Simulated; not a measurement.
# BaS and its denser forms

Computed with DFT PBE, scalar-relativistic, plane waves, PAW. Settings: cutoff 420 eV, Γ-centred meshes spaced at most about 0.3 Å⁻¹ (2π included), Gaussian smearing. No spin polarisation.

These are static total energies at zero pressure. All cells are relaxed at this level.

```
form      space group                       conventional cell  V (Å³/atom)  E over A (meV/atom)
   A  Fm-3m (No. 225)                             a = 6.429 Å        33.21                    0
   B    Cmcm (No. 63)  a = 4.173 Å, b = 12.374 Å, c = 4.841 Å        31.25                  139
   C  Pm-3m (No. 221)                             a = 3.841 Å        28.33                  210
```

**Question.** Estimate the pressure at which each denser form shown overtakes A in enthalpy, neglecting compression, and say which comes first.

**Answer.** With H = E + PV and fixed volumes, the enthalpies cross at P = ΔE/(V_A − V) for a denser form of volume V). For B: 0.139 eV / 1.96 Å³ = 0.0709 eV/Å³ = 11 GPa. For C: 0.210 eV / 4.88 Å³ = 0.0430 eV/Å³ = 6.9 GPa. (1 eV/Å³ = 160.2 GPa.) C comes first. Past that, no form computed is denser than C, so the others never become lowest. The more open form is usually the softer one, so ΔV shrinks under load and the true crossing tends to lie higher; dense phases that weren't computed may step in before it.

Origin: A, reached from a cell as deposited in COD, among other starts; B and C, invented. Some candidate types were left out of the draw beforehand, so a known form may be missing.
